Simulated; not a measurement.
# TaS2 (R3m): reference runs

Reference runs on TaS2: the cell as given and a disturbed copy, then over a range of volumes.

Program: an electronic-structure code. These are calculated values, not measurements. Logs are shortened: lines on timing, memory, paths and dates and some standing lists are left out, and cuts for length are marked.

**1. Starting point**

Symmetry: R3m, No. 160, trigonal system. The conventional cell has a = 3.338 Å, b = 3.338 Å, c = 18.985 Å, α = 90.00°, β = 90.00°, γ = 120.00°. Ta (site symmetry 3m) has 6 S at 2.47 Å as nearest neighbours. Around S (site symmetry 3m) lie 3 Ta at 2.47 Å. S (site symmetry 3m) has 3 Ta at 2.47 Å as nearest neighbours.

Measurements of this composition are mostly on another form, of space group No. 194.

**2. Single point, PBE**

input.yaml reads:

```yaml
crystal:
  lattice:
    - [1.6688130158, 0.9634896439, 6.328413583]
    - [-1.6688130158, 0.9634896439, 6.328413583]
    - [0.0, -1.9269792878, 6.328413583]
  atoms:
    - { symbol: Ta, position: [0.16674899, 0.16674899, 0.16674899] }
    - { symbol: S, position: [0.41844593, 0.41844593, 0.41844593] }
    - { symbol: S, position: [0.58180508, 0.58180508, 0.58180508] }
hamiltonian:
  xc: pbe
  pseudopotentials: { kind: paw }
kpoints:
  mp_grid: { grid: [9, 9, 9] }
scf:
  occupations: { method: fermi_dirac, width: 0.05 }
output:
  forces: true
  stress: true
  eigenvalues: true
```

Potentials or basis: built-in PAW.

Started as:

```sh
$ dft run input.yaml --threads 2 --pin off --max-ram 5120MiB --backend cpu --events-out ev --progress --plain --runs-dir out
```

The log of the run:

```text
Warning: RAYON_NUM_THREADS=2 ignored (pool sized by the plan → 2); use --threads N
basis.fft_grid_basis auto: the FFT boxes are laid along the combinations [[1, 0, -1], [0, 1, -1], [0, 0, 1]] of the cell's own vectors, 3.338, 3.338 and 6.615 Å long. The dense box has 24×24×45 points. Along the cell's own vectors, as sized, it would have 45×45×45, 3.52 times as many. Of the 6 symmetry operations that the crystal satisfies within crystal.symmetry.tolerance (time reversal apart; of a slab, those that keep its plane) the dense box along the cell's own vectors carries 6, and the one as laid loses 4 of those. basis.fft_grid_basis: typed keeps the cell's own vectors: state it where this run's energies or levels are differenced outside the engine with another run's, or held beside a run that keeps those vectors.
Engine: dft, x86_64-unknown-linux-gnu
Pseudopotentials: kind: paw
Pseudopotential: Ta, paw, valence charge 13, recommended cutoff 420 eV (normal), Ta.paw
Pseudopotential: S, paw, valence charge 6, recommended cutoff 420 eV (normal), S.paw
Functional definition: PBE
  parameter kappa = 0.804
  parameter beta = 0.06672455060314922
  exchange = pbe_x(kappa = kappa, mu = beta*pi^2/3)
  correlation = pbe_c(beta = beta)
Crystal: 3 atoms, lattice volume = 61.052 Å³
Basis set: ecut = 420 eV, 1215 PW (Γ), FFT grids on a1−a3, a2−a3, a3, exchange–correlation on 48×48×90 points (8 copies of the dense FFT grid, shifted against one another)
Bands: 17, of which v1, the nominal top of the filled ones, is band 13 counted from 1 (12 counted from 0)
Symmetry: 6 space group operations
Space group: R3m (ITA 160), of the structure as read, at distance tolerance 3.9e-5 Å
k-points: 85 of 729 (time reversal used)
Non-local potential: Ta, projectors of the file, l = 0: 3, l = 1: 2, l = 2: 2, l = 3: 1
Non-local potential: S, projectors of the file, l = 0: 2, l = 1: 2, l = 2: 2
PAW form: soft (Blöchl's): semilocal exchange-correlation on the pseudo side does not see the compensation charge
PAW one-centre angular grid: Ta, 590 points (default); XC on 64 Gauss nodes
PAW one-centre angular grid: S, 110 points (default); XC on 64 Gauss nodes
Initial density: superposition of atomic densities (neutral atoms: chi_scale 0, normalization atom), corrected by the library's trained network
Initial wavefunctions: pseudopotential atomic-orbital guess
Functional: x = pbe(κ = 0.804, μ = 0.2195149727645171), c = pbe(β = 0.06672455060314922)
SCF iter   1: F=—  HF=-11739.557051 eV  |F-HF|=—  |Δ(HF+E_count)|=         —  Δρ=3.32e-3  dr2=2.62e-3  ethr=1.77e-3  ⟨swp⟩=5.9  Hψ=8374  notcnv=0
preconditioner: auto → LDOS  [metal: Δε(μ)=0.027 eV  Ē_g=8.741 eV  σ=0.050 eV  W_gap=0.13  n_scr=16 (ndim 8)  ℏωp=19.6 eV  f_vac=0.029  D(μ)=2.39/eV (n_scr^D=22)  β→1.0]
SCF iter   2: F=—  HF=-11739.561444 eV  |F-HF|=—  |Δ(HF+E_count)|=   4.39e-3  Δρ=7.60e-4  dr2=3.50e-4  ethr=1.05e-5  ⟨swp⟩=2.1  Hψ=3220  notcnv=0
SCF iter   3: F=—  HF=-11739.561442 eV  |F-HF|=—  |Δ(HF+E_count)|=   2.53e-6  Δρ=3.15e-4  dr2=9.13e-5  ethr=1.40e-6  ⟨swp⟩=2.8  Hψ=2831  notcnv=0  defer=2
SCF iter   4: F=—  HF=-11739.561315 eV  |F-HF|=—  |Δ(HF+E_count)|=   1.27e-4  Δρ=1.22e-4  dr2=9.12e-6  ethr=3.65e-7  ⟨swp⟩=2.0  Hψ=1972  notcnv=0  defer=1
SCF iter   5: F=—  HF=-11739.561314 eV  |F-HF|=—  |Δ(HF+E_count)|=   1.06e-6  Δρ=2.71e-5  dr2=4.19e-7  ethr=3.65e-8  ⟨swp⟩=2.1  Hψ=2048  notcnv=0  defer=1
SCF iter   6: F=-11739.561314 eV  HF=-11739.561314 eV  |F-HF|=3.78e-9  |Δ(HF+E_count)|=   4.86e-8  Δρ=4.21e-6  dr2=1.20e-8  ethr=4.00e-10  ⟨swp⟩=6.1  Hψ=7018  notcnv=0
SCF 1 converged in 6 iterations: F = -11739.561314 eV  dr2 = 1.20e-8
SCF converged after 6 iterations
Free energy (F): -11739.561314 eV
Harris-Foulkes:  -11739.561314 eV  (|F-HF|=3.78e-9)
Internal energy: -11739.542024 eV  (E = F + TS)
E sigma→0 (E₀):  -11739.551669 eV
Entropy (-TS):   -0.019290 eV (-6.430 meV/atom)
Fermi energy:    8.846448 eV
--- Per-component energies (eV) ---
  E_band       = -209.299187
  E_kinetic    = 580.189018
  E_local      = -1584.341289  (includes V_loc(G=0)·N_el)
  E_nonlocal   = 71.118716
  E_hartree    = 613.175105
  E_xc         = -413.189104
  E_vxc        = -379.581330  (∫ρ·V_xc dr)
  E_paw        = -9597.238005  (= ΣΔE_a)
  E_vpaw       = -123.037290  (= ΣTr[D̂ρ^β])
  E_aug_tail   = 0.000160  (compensation charges beyond the density's cutoff)
  E_ewald      = -1409.256625
  E_smearing   = -0.019290  (= −TS)
  E_closure    = -0.000000  (closes the sum)
  Σ components = -11739.561314   (vs F -11739.561314, Δ=0.00e0)
--- Forces (eV/Å), atoms counted from 1 ---
  atom   1  Ta     0.00000000     0.00000000    -0.00400054
  atom   2  S      0.00000000     0.00000000    -0.18080272
  atom   3  S      0.00000000    -0.00000000     0.18476580
  max |Σ_I F_I| component: 3.75e-5 eV/Å
--- Stress (GPa, compression-positive) ---
        0.851501       0.000000       0.000000
        0.000000       0.851501      -0.000000
        0.000000      -0.000000       2.520334
  P = ⅓ Tr σ = 1.4078 GPa (14.078 kbar)
--- Band table (eV; the first three rows and the last of 85) ---
  k-point 0: bands = ["-59.1067", "-25.6267", "-25.5129", "-25.5129", "-5.2780", "-3.4722", "2.8708", "6.3644", "6.3644", "7.4805", "7.4805", "8.3512", "9.6098", "12.0656", "12.0656", "12.2862", "12.2862"]
  k-point 1: bands = ["-59.1051", "-25.6200", "-25.5485", "-25.5210", "-5.1060", "-3.4340", "3.0873", "5.8704", "6.5197", "6.9523", "7.2127", "8.3940", "9.5400", "11.8972", "12.1208", "12.1797", "12.4256"]
  k-point 2: bands = ["-59.1011", "-25.6375", "-25.6030", "-25.5416", "-4.6421", "-3.3308", "3.6132", "4.9222", "6.0239", "6.6653", "6.9119", "8.1189", "9.0539", "11.6860", "12.0555", "12.5786", "13.1274"]
  k-point 84: bands = ["-59.1051", "-25.6200", "-25.5485", "-25.5210", "-4.9597", "-3.6982", "3.8910", "5.8478", "6.2307", "6.4978", "7.2495", "7.5528", "9.9885", "12.0415", "12.0725", "12.2895", "12.4973"]
```

Run time: 2.4 s. Hardware: 2 threads of Intel Xeon 6975P-C (Granite Rapids), shared host; peak memory 0.44 GiB.

What came out:

| Item | Value |
| --- | --- |
| Free energy | -11739.5613 eV |
| Pressure | 1.4 GPa |
| Largest force | 0.185 eV/Å |
| Band gap on the k mesh | none (metal or under the smearing width) |

Forces in eV/Å, atoms in the order of the input:
```
Ta   0.000  0.000 -0.004
S    0.000  0.000 -0.181
S    0.000  0.000  0.185
```

Spin-orbit coupling is left out, which matters for the levels of Ta.

**3. Single point, PBE (atoms moved at random, drawn with an rms of 0.05 Å)**

Edit input.yaml of step 2 so:

```diff
@@ -6,5 +6,5 @@
   atoms:
-    - { symbol: Ta, position: [0.16674899, 0.16674899, 0.16674899] }
-    - { symbol: S, position: [0.41844593, 0.41844593, 0.41844593] }
-    - { symbol: S, position: [0.58180508, 0.58180508, 0.58180508] }
+    - { symbol: Ta, position: [0.16365, 0.166941, 0.169349] }
+    - { symbol: S, position: [0.432773, 0.4137, 0.410522] }
+    - { symbol: S, position: [0.579002, 0.569378, 0.59627] }
 hamiltonian:
```

Potentials or basis: built-in PAW.

Started as:

```sh
$ dft run input.yaml --threads 2 --pin off --max-ram 5120MiB --backend cpu --events-out ev --progress --plain --runs-dir out
```

The log of the run:

```text
Warning: RAYON_NUM_THREADS=2 ignored (pool sized by the plan → 2); use --threads N
basis.fft_grid_basis auto: the FFT boxes are laid along the combinations [[1, 0, -1], [0, 1, -1], [0, 0, 1]] of the cell's own vectors, 3.338, 3.338 and 6.615 Å long. The dense box has 24×24×45 points. Along the cell's own vectors, as sized, it would have 45×45×45, 3.52 times as many. basis.fft_grid_basis: typed keeps the cell's own vectors: state it where this run's energies or levels are differenced outside the engine with another run's, or held beside a run that keeps those vectors.
[... 9 set-up lines as earlier in the session ...]
Crystal: 3 atoms, lattice volume = 61.052 Å³
[... 43 lines left out ...]
  Σ components = -11739.543700   (vs F -11739.543700, Δ=0.00e0)
--- Forces (eV/Å), atoms counted from 1 ---
  atom   1  Ta     0.42463750    -0.03576835     0.10262599
  atom   2  S     -0.27566007    -0.18839980    -0.39164536
  atom   3  S     -0.14897094     0.22416946     0.28899421
  max |Σ_I F_I| component: 2.52e-5 eV/Å
--- Stress (GPa, compression-positive) ---
        1.280338       0.407648       0.502182
        0.407648       1.368347       1.621475
        0.502182       1.621474       3.743184
  P = ⅓ Tr σ = 2.1306 GPa (21.306 kbar)
--- Band table (eV; the first three rows and the last of 365) ---
  k-point 0: bands = ["-59.0956", "-25.6220", "-25.5153", "-25.4982", "-5.3066", "-3.4772", "2.8641", "6.2890", "6.3476", "7.3282", "7.5743", "8.3587", "9.6384", "11.9028", "12.1557", "12.2702", "12.3917"]
  k-point 1: bands = ["-59.0940", "-25.6152", "-25.5444", "-25.5131", "-5.1340", "-3.4402", "3.0808", "5.8308", "6.4689", "6.8826", "7.2317", "8.3957", "9.5610", "11.9052", "12.0724", "12.1803", "12.5107"]
  k-point 2: bands = ["-59.0900", "-25.6322", "-25.5981", "-25.5355", "-4.6685", "-3.3406", "3.6067", "4.8956", "5.9815", "6.6250", "6.8974", "8.1008", "9.0766", "11.7201", "12.0627", "12.5557", "13.1756"]
  k-point 364: bands = ["-59.0825", "-25.8056", "-25.5670", "-25.5646", "-3.5916", "-3.1615", "3.0966", "4.5309", "4.9833", "5.9264", "7.4841", "7.5629", "8.4930", "12.3855", "12.7086", "13.4493", "13.9748"]
```

It took 10 s on 2 threads of Intel Xeon 6975P-C (Granite Rapids), shared host; peak memory 0.67 GiB.

Results:

```
Free energy            : -11739.5437 eV
Pressure               : 2.1 GPa
Largest force          : 0.515 eV/Å
Band gap on the k mesh : none (metal or under the smearing width)
```

Forces on the atoms (eV/Å):
```
Ta   0.425 -0.036  0.103
S   -0.276 -0.188 -0.392
S   -0.149  0.224  0.289
```

Levels at points of the mesh, in eV from the Fermi level:
```tsv
k point	band 10	band 11	band 12	band 13	band 14	band 15	band 16	band 17
(0.00, 0.00, 0.00)	-1.53	-1.28	-0.50	0.78	3.05	3.30	3.41	3.54
```

[end of part 1 of 2]
